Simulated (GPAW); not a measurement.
CuI:

```
I Cu
1.0
     4.31000    0.00000    0.00000
    -2.15500    3.73257    0.00000
     0.00000    0.00000    7.09000
I Cu
2 2
Direct
  0.66667 0.33333 0.88500
  0.33333 0.66667 0.38500
  0.66667 0.33333 0.50000
  0.33333 0.66667 0.00000
```

Measurements of this composition are mostly on another form, of space group No. 216.

Base run:

```yaml
Program: GPAW 26.7.0
Functional: PBEsol
Potentials_or_basis: PAW data sets generated in the run's folder for this functional
Cutoff: 600 eV
Basis: pw
k_mesh: 6 × 6 × 4
Occupations: fermi-dirac, width 0.05 eV
Spin: no spin polarisation
Hubbard_terms: Cu d U = 8 eV
```

Its results: band gap on the k mesh 2.15 eV, direct; pressure -0.9 GPa; largest force 0.166 eV/Å.

Task: The run is repeated on the same cell with these changes: hubbard terms from Cu d U = 8 eV to Cu d U = 2 eV. What comes out?

Result: Band gap on the k mesh 1.32 eV, direct; pressure -2.1 GPa; largest force 0.153 eV/Å.

Caveats: with these Cu and Au data sets, volumes or pressures lay over 1.5 % or 2 GPa off other programs in two to four cells of ten; spin-orbit coupling is left out, which moves the levels of the heavy elements.

Run times: two timed runs behind this (PBEsol+U band structure; inputs of 4 atoms) took 3.6 min of wall time each, on one thread of Intel Xeon Platinum 8259CL (Skylake/Cascade Lake). The hosts were shared with other jobs.
